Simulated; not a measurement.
The system is TaF3.

```xyz
4
Lattice="3.9012 0.0000 0.0000 0.0000 3.9012 0.0000 0.0000 0.0000 3.9012" Properties=species:S:1:pos:R:3 pbc="T T T"
Ta    0.0000    0.0000    0.0000
F     0.0000    0.0000    1.9506
F     0.0000    1.9506    0.0000
F     1.9506    0.0000    0.0000
```

- Program: an electronic-structure code
- Task: relaxation of cell and atoms
- Functional: PBE
- Dispersion: D3(BJ)
- Potentials or basis: built-in PAW
- Cutoff: 420 eV (not typed: the program's choice for these potentials)
- k mesh: 7 × 7 × 7
- Occupations: fermi-dirac, width 0.05 eV
- Spin: no spin polarisation

At the start: volume 14.84 Å³/atom.

Q: Where does the relaxation end?

A: It ends after 8 steps and the volume is 17.37 Å³/atom (+17.0 %); space group Pm-3m (No. 221, to 0.05 Å).

Step by step:
| step | energy change (eV) | largest force (eV/Å) | volume (Å³) |
| --- | --- | --- | --- |
| 1 | 0.0000 | 0.0000 | 59.37 |
| 2 | -0.5756 | 0.0000 | 67.32 |
| 3 | -0.5791 | 0.0000 | 68.17 |
| 4 | -0.5788 | 0.0000 | 68.31 |
| 5 | -0.6568 | 0.0000 | 68.31 |
| 6 | -0.6605 | 0.0000 | 69.29 |
| 7 | -0.6599 | 0.0000 | 69.50 |
| 8 | -0.6639 | 0.0000 | 69.50 |

Final structure:
```xyz
4
Lattice="4.1114 0.0000 0.0000 0.0000 4.1114 0.0000 0.0000 0.0000 4.1114" Properties=species:S:1:pos:R:3 pbc="T T T"
Ta    0.0000    0.0000    0.0000
F     0.0000    0.0000    2.0557
F     0.0000    2.0557    0.0000
F     2.0557    0.0000    0.0000
```

Caveat: the volume moved by over 15 %; the plane-wave basis is chosen anew once the cell has moved, so the energies of steps on either side of that aren't comparable; the pressure holds a Pulay correction of +0.5 GPa for the finite cutoff; pairwise dispersion overbinds metals, which lowers pressure and volume.

Timing: a run of the PBE+D3(BJ) cell relaxation behind this (4 atoms in its input) took 9.7 s on 2 threads of Arm Neoverse V1, with a peak memory of 0.33 GiB. The command was `dft run input.yaml --threads 2 --pin off --max-ram 5632MiB --backend cpu --events-out ev --progress --plain --runs-dir out`. The host was shared, so the time is rough. The program was a development build.
